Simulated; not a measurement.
A run of the program:

The input input.yaml:

```yaml
crystal:
  lattice:
    - [3.375, 0.0, 0.0]
    - [0.0, 3.375, 0.0]
    - [0.0, 0.0, 9.832]
  atoms:
    - { symbol: Ta, position: [0.0, 0.5, 0.9224] }
    - { symbol: Ta, position: [0.5, 0.0, 0.0776] }
    - { symbol: Ta, position: [0.0, 0.5, 0.2447] }
    - { symbol: Ta, position: [0.5, 0.0, 0.7553] }
    - { symbol: Se, position: [0.0, 0.5, 0.6335] }
    - { symbol: Se, position: [0.5, 0.0, 0.3665] }
hamiltonian:
  xc: r2scan
  pseudopotentials: { kind: paw }
  hubbard: { sites: [{ species: Ta, l: d, u_eff: 4.0 }] }
kpoints:
  mp_grid: { grid: [8, 8, 3] }
  band_path:
    path:
      - [[0.0, 0.0, 0.0], [0.0, 0.5, 0.0], [0.5, 0.5, 0.0], [0.0, 0.0, 0.0], [0.0, 0.0, 0.5], [0.0, 0.5, 0.5], [0.5, 0.5, 0.5], [0.0, 0.0, 0.5]]
      - [[0.0, 0.5, 0.0], [0.0, 0.5, 0.5]]
      - [[0.5, 0.5, 0.0], [0.5, 0.5, 0.5]]
    npoints: 14
scf:
  occupations: { method: fermi_dirac, width: 0.05 }
  n_extra_bands: 15
output:
  forces: true
  stress: true
  eigenvalues: true
  fatbands: true
```

Potentials or basis: built-in PAW.

The run is started by

```sh
$ dft run input.yaml --threads 2 --pin off --max-ram 5632MiB --backend cpu --events-out ev --progress --plain --runs-dir out
```

Hardware: 2 threads of Arm Neoverse V1, on a shared host.

Task: Estimate the wall time of this run.

Result: It took 69 s on 2 threads of Arm Neoverse V1, with other jobs on the host, peak memory 1.3 GiB. Counts: scf iterations 14, plane waves 2835, k points 30, bands 57.
